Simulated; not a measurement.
# Could SrIr$_{2}$ exist in this structure?

Plane-wave DFT with scalar-relativistic PAW potentials. The crystal relaxes under PBE to Fd-3m with a = 7.746 Å, 19.36 Å³/atom. No spin polarisation.

```cif
data_structure
_symmetry_space_group_name_H-M 'Fd-3m:1'
_symmetry_Int_Tables_number 227
_cell_length_a 7.7456
_cell_length_b 7.7456
_cell_length_c 7.7456
_cell_angle_alpha 90.000
_cell_angle_beta 90.000
_cell_angle_gamma 90.000
_cell_volume 464.70
loop_
_atom_site_label
_atom_site_type_symbol
_atom_site_symmetry_multiplicity
_atom_site_Wyckoff_symbol
_atom_site_fract_x
_atom_site_fract_y
_atom_site_fract_z
_atom_site_occupancy
Sr1 Sr 8 b 0.00000 0.00000 0.50000 1
Ir1 Ir 16 c 0.12500 0.12500 0.12500 1
```

Question: Test it against the elements, against displacements at the zone centre and against strain.

Answer:
- Energy over the elements: -0.255 eV/atom (PBE, standard states in the same functional, gases uncorrected)
- Optical modes at Γ: all 15 real, 56 to 205 cm⁻¹ (LDA, no gap at this level, so no LO-TO term)
- Least eigenvalue of the elastic tensor: 68 GPa (LDA, smearing 0.15 eV on a cell relaxed with it; where the run has no gap this value hangs on mesh and smearing)

It passes all three tests. So it is a local minimum against everything tried and bound against the elements. Modes at other wave vectors, other structures and decomposition into other compounds weren't tested here. The modes and the tensor belong to cells relaxed at their own level (18.20 Å³/atom for the tensor), not to the cell shown; modes and shear constants soften as a cell grows, so the larger cell shown may fail a test that the smaller one passes.

Spin-orbit coupling is left out, which matters for the bands of heavy elements.

Cost: 3 runs of about 16 core-minutes in all, on Arm Neoverse V2, Intel Xeon Processor @ 2.50GHz (Skylake/Cascade Lake) (shared hosts).